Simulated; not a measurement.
# BaCeO$_{3}$: settings compared

The input file (plane waves):

```yaml
crystal:
  lattice:
    - [4.344874, 0.0, 0.0]
    - [0.0, 4.344874, 0.0]
    - [0.0, 0.0, 4.344874]
  atoms:
    - { symbol: Ba, position: [0.0, 0.0, 0.0] }
    - { symbol: Ce, position: [0.5, 0.5, 0.5] }
    - { symbol: O, position: [0.5, 0.5, 0.0] }
    - { symbol: O, position: [0.0, 0.5, 0.5] }
    - { symbol: O, position: [0.5, 0.0, 0.5] }
  symmetry: { tolerance: 0.0003 }
kpoints:
  mp_grid: { grid: [4, 4, 4], shift: [0, 0, 0] }
magnetization:
  spin_polarized: false
scf:
  occupations: { method: fermi_dirac }
hamiltonian:
  pseudopotentials: { kind: paw }
  xc: pbe
basis:
  ecutwfc: 420
output:
  forces: true
  stress: true
  eigenvalues: true
relax:
  max_steps: 40
  cell: {}
```

The command:

```bash
dft run input.yaml --threads 1 --pin off --max-ram 2560MiB --backend cpu --events-out ev --progress --plain --runs-dir out
```

Origin of the cell: a database entry, scaled a little.

The smearing width isn't typed, so it takes its default of 0.1 eV.

Output of this run (shortened):

```
band count auto-derived: 30 (N_el = 40.0; filled up to band 20; 25 by the electrons, moments and atoms)
Pseudopotentials: kind: paw
Pseudopotential: Ba, paw, valence charge 10, recommended cutoff 420 eV (normal), Ba.paw
Pseudopotential: Ce, paw, valence charge 12, recommended cutoff 420 eV (normal), Ce.paw
Pseudopotential: O, paw, valence charge 6, recommended cutoff 420 eV (normal), O.paw
Functional definition: PBE
  exchange = pbe_x(kappa = kappa, mu = beta*pi^2/3)
  correlation = pbe_c(beta = beta)
Crystal: 5 atoms, lattice volume = 82.022 Å³
Basis set: ecut = 420 eV, 1575 PW (Γ), exchange–correlation on 60×60×60 points (8 copies of the dense FFT grid, shifted against one another)
Bands: 30, of which v1, the nominal top of the filled ones, is band 20 counted from 1 (19 counted from 0)
Symmetry: 48 space group operations
[… 8 lines left out …]
Initial density: superposition of atomic densities (neutral atoms: chi_scale 0, normalization atom), corrected by the library's trained network
Functional: x = pbe(κ = 0.804, μ = 0.219515), c = pbe(β = 0.066725)
SCF iter   1: F=—  HF=-14235.384392 eV  Δρ=3.23e-3  dr2=5.69e-3
SCF iter   2: F=—  HF=-14235.384993 eV  Δρ=1.61e-3  dr2=1.25e-3
SCF iter   3: F=—  HF=-14235.385349 eV  Δρ=7.81e-4  dr2=3.61e-4
SCF iter   4: F=—  HF=-14235.385312 eV  Δρ=2.24e-4  dr2=2.34e-5
SCF iter   5: F=—  HF=-14235.385088 eV  Δρ=4.77e-5  dr2=1.65e-6
SCF iter   6: F=—  HF=-14235.385088 eV  Δρ=1.33e-5  dr2=1.46e-7
SCF iter   7: F=-14235.385088 eV  HF=-14235.385088 eV  Δρ=1.56e-6  dr2=2.25e-9
relax step   1: F+E_penalty+E_count = -14235.385088 eV  Δ(F+E_penalty+E_count) = +0.000e0 eV  max|allowed force component| = 0.0 eV/Å  Δτ_max = 0.0000 Å  P = +11.199 GPa  Ω = 82.022 Å³  (7 SC […]
relax step   2: F+E_penalty+E_count = -14235.472163 eV  Δ(F+E_penalty+E_count) = -8.707e-2 eV  max|allowed force component| = 0.0 eV/Å  Δτ_max = 0.0000 Å  P = -6.150 GPa  Ω = 93.950 Å³  energ […]
relax step   3: F+E_penalty+E_count = -14235.585989 eV  Δ(F+E_penalty+E_count) = -1.138e-1 eV  max|allowed force component| = 0.0 eV/Å  Δτ_max = 0.0000 Å  P = -0.713 GPa  Ω = 89.345 Å³  energ […]
relax step   4: F+E_penalty+E_count = -14235.588557 eV  Δ(F+E_penalty+E_count) = -2.568e-3 eV  max|allowed force component| = 0.0 eV/Å  Δτ_max = 0.0000 Å  P = -0.027 GPa  Ω = 88.834 Å³  energ […]
relax step   5: F+E_penalty+E_count = -14235.618816 eV  Δ(F+E_penalty+E_count) = -3.026e-2 eV  max|allowed force component| = 0.0 eV/Å  Δτ_max = 0.0000 Å  P = +0.493 GPa  Ω = 88.834 Å³  stress off target by 4.93e-1 GPa […]
relax step   6: F+E_penalty+E_count = -14235.618460 eV  Δ(F+E_penalty+E_count) = +3.563e-4 eV  max|allowed force component| = 0.0 eV/Å  Δτ_max = 0.0000 Å  P = +0.037 GPa  Ω = 89.191 Å³  energ […]
relax step   7: F+E_penalty+E_count = -14235.619535 eV  Δ(F+E_penalty+E_count) = -1.076e-3 eV  max|allowed force component| = 0.0 eV/Å  Δτ_max = 0.0000 Å  P = +0.044 GPa  Ω = 89.191 Å³  stress off target by 4.39e-2 GPa […]
SCF 7 converged in 8 iterations: F = -14235.619535 eV  dr2 = 1.05e-15
basis re-selected at this cell: Δ(F+E_penalty+E_count) = -1.076e-3 eV, ΔP = +0.007 GPa vs the last step (what re-selecting the basis moved, of the pressure what is left beyond the Pulay corre […]
SCF converged after 8 iterations
Free energy (F): -14235.619535 eV
Harris-Foulkes:  -14235.619535 eV  (|F-HF|=7.28e-12)
Internal energy: -14235.619507 eV  (E = F + TS)
E sigma→0 (E₀):  -14235.619521 eV
Entropy (-TS):   -0.000029 eV (-0.006 meV/atom)
Fermi energy:    9.889963 eV
--- Per-component energies (eV) ---
  E_band       = -43.920179
  E_kinetic    = 1080.736795
  E_local      = -1785.312513  (includes V_loc(G=0)·N_el)
  E_nonlocal   = 137.719746
  E_hartree    = 650.049978
  E_xc         = -622.379108
  E_vxc        = -678.045625  (∫ρ·V_xc dr)
  E_paw        = -11169.428706  (= ΣΔE_a)
  E_vpaw       = -99.125779  (= ΣTr[D̂ρ^β])
  E_aug_tail   = 0.007239  (compensation charges beyond the density's cutoff)
  E_ewald      = -2527.012938
  E_smearing   = -0.000029  (= −TS)
  Σ components = -14235.619535   (vs F -14235.619535, Δ=0.00e0)
--- Forces (eV/Å), atoms counted from 1 ---
  atom   1  Ba     0.000000     0.000000     0.000000
  atom   2  Ce     0.000000     0.000000     0.000000
  atom   3  O     -0.000000    -0.000000    -0.000000
  atom   4  O     -0.000000    -0.000000     0.000000
  atom   5  O     -0.000000    -0.000000     0.000000
  max |Σ_I F_I| component: 0.0 eV/Å
--- Stress (GPa, compression-positive) ---
        0.043864      -0.000000       0.000000
       -0.000000       0.043864       0.000000
        0.000000       0.000000       0.043864
  P = ⅓ Tr σ = 0.0439 GPa (0.439 kbar)
--- Relaxed structure (5 steps of the walk, 5 accepted, 2 SCFs on fresh bases) ---
  F+E_penalty+E_count = -14235.619535 eV   max|allowed force component| = 0.0 eV/Å   (the final SCF, on the basis selected at the relaxed cell)
  cell:  # Å, volume = 89.1910 Å³
    - [4.467937, 0.0, 0.0]
    - [0.0, 4.467937, 0.0]
    - [0.0, 0.0, 4.467937]
  atoms:
    - { symbol: Ba, position: [0.0, 0.0, 0.0] }
    - { symbol: Ce, position: [0.500000, 0.500000, 0.500000] }
    - { symbol: O, position: [0.500000, 0.500000, 0.0] }
    - { symbol: O, position: [0.0, 0.500000, 0.500000] }
    - { symbol: O, position: [0.500000, 0.0, 0.500000] }
```

The same input was run again with these changes:

1. `scf.convergence.dr2_threshold` default → 1.0e-05
2. `scf.mixing.algorithm` default → msr1; `scf.mixing.beta` default → 0.2
3. `scf.occupations.method` fermi_dirac → gaussian; `scf.occupations.width` default → 0.3; `scf.n_extra_bands` default → 16; `crystal.symmetry` { tolerance: 0.0003 } → { detect: false }
4. `scf.n_extra_bands` default → 0; `scf.occupations` { method: fermi_dirac } → { method: fermi_dirac, width: 0.3 }; `scf.max_iter` default → 80

```tsv
run	end	SCF iterations	volume (Å³/atom)	max force component (eV/Å)	moment (μB)	ΔE(σ→0) (meV/atom)
base	converged	48	17.84	0.000	–	0
1	converged	44	17.84	0.000	–	0.00
2	converged	47	17.84	0.000	–	0.00
3	converged	156	17.97	0.007	–	-5.69
4	input refused	0	–	–	–	–
```

Energies are compared only where functional, datasets, charge and starting cell are the same.


Caveats of the base run: f shells without a U or exact exchange are poorly placed; no spin-orbit coupling, though heavy elements are present; the relaxation held the start's symmetry, so the end may be a saddle point.

Run 1: the SCF threshold is loose for forces.
Run 3: the program displaced the start to leave a saddle point; wide smearing.

The base run ran for 12 s on 1 thread of Arm Neoverse V2 (shared host), peak memory 0.36 GiB, from the program's own first density.
